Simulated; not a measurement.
All numbers below come from DFT PBE, scalar-relativistic, plane waves, PAW. Settings: cutoff 420 eV, Γ-centred meshes spaced at most about 0.3 Å⁻¹ (2π included), Gaussian smearing. No spin polarisation.

All energies are static (0 K, no zero-point motion).

Two forms of AlGaAs₂ were relaxed alike.

A.

```yaml
crystal:
  lattice:
    - [2.02864, 1.17124, 6.62181]
    - [-2.02864, 1.17124, 6.62181]
    - [0.00000, -2.34247, 6.62181]
  atoms:
    - { symbol: Al, position: [0.99974, 0.99974, 0.99974] }
    - { symbol: Ga, position: [0.50014, 0.50014, 0.50014] }
    - { symbol: As, position: [0.12468, 0.12468, 0.12468] }
    - { symbol: As, position: [0.62545, 0.62545, 0.62545] }
```

B.

```yaml
crystal:
  lattice:
    - [4.04568, 0.00000, 0.00000]
    - [-2.02284, 3.50366, 0.00000]
    - [0.00000, 0.00000, 6.65959]
  atoms:
    - { symbol: Al, position: [0.00000, 0.00000, 0.49881] }
    - { symbol: Ga, position: [0.66667, 0.33333, 0.00077] }
    - { symbol: As, position: [0.66667, 0.33333, 0.37536] }
    - { symbol: As, position: [0.00000, 0.00000, 0.87306] }
```

Task: Which is lower in energy, and by how much?

Result: A is lower, by 8 meV/atom. A has Al and Ga ordered on zinc blende sites, space group R3m (No. 160), 23.6 Å³/atom and a gap of 0.68 eV on its mesh; B has Al and Ga ordered on wurtzite sites, space group P3m1 (No. 156), 23.6 Å³/atom and a gap of 0.60 eV. In A, around Al lie 4 As at 2.48 Å; Ga has 4 As at 2.49 Å; As on its first site has 1 Al at 2.48 Å and 3 Ga at 2.49 Å; 1 more site not described. In B, Al has 4 As at 2.48–2.49 Å; Ga has 4 As at 2.49 Å; As on its first site is surrounded by 3 Al at 2.48 Å and 1 Ga at 2.49 Å; 1 more site not described. Origin: A, reached from a Materials Project cell; B, invented. Shaken at random and relaxed again, B came back. Checks on B: no imaginary mode on a 2×2×1 q mesh.

Kohn–Sham gaps at this level usually fall short of measured ones.
